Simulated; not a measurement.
**NbRh3: levels along high-symmetry lines**

```
Nb Rh
1.0
     3.87893    0.00000    0.00000
     0.00000    3.87893    0.00000
     0.00000    0.00000    3.87893
Nb Rh
1 3
Direct
  0.00000 0.00000 0.00000
  0.00000 0.50000 0.50000
  0.50000 0.50000 0.00000
  0.50000 0.00000 0.50000
```

Atom numbers follow the list: Nb1, Rh2, Rh3, Rh4.

The cell is the one relaxed in the Materials Project (mp-2449), not relaxed further here; entries there can be hypothetical.

Method: DFT, r2SCAN, all-electron LAPW, scalar-relativistic.

Sampling and basis: a Γ-centred 9×9×9 k mesh, Fermi–Dirac smearing of 0.03 eV, basis error target 1 meV/atom, no spin polarisation.

Points in fractions of the reciprocal vectors of this cell: Γ (0, 0, 0), X (0, 0.5, 0), M (0.5, 0.5, 0), R (0.5, 0.5, 0.5). The path joins them by straight lines in the order Γ–X–M–Γ–R–X–R–M; legs that retrace an earlier one aren't tabulated. Energies are in eV from the Fermi level.

Question: List the levels at R between -5 and 5 eV.

Answer: -3.09 (×3), -2.64 (×3), -2.31 (×2), 0.57 (×3), 0.89, 1.18 (×3), 2.52 (×3), 3.13 (×2).

Question: List the levels at Γ between -5 and 5 eV.

Answer: -2.62 (×3), -0.62 (×2), 0.46, 1.02 (×3), 2.80 (×2), 3.65 (×3), 3.87 (×3).

Question: List the levels at M between -5 and 5 eV.

Answer: -4.18 (×2), -4.00, -3.76, -3.75, -3.60, -3.36 (×2), -3.31 (×2), -3.13, -2.24, -1.93, -1.84 (×2), -1.28, -0.96, 1.08 (×2), 1.33, 3.17 (×2).

Question: What is the band gap?

Answer: none: bands cross the Fermi level, a metal.

The run behind this (4 atoms in its input) took 65 s (wall time) on one thread (processor not recorded). Launch command: `dft run input.yaml --threads 1 --pin off --max-ram 3072MiB --backend cpu --events-out ev --progress --plain --runs-dir out`. The program was a development build.
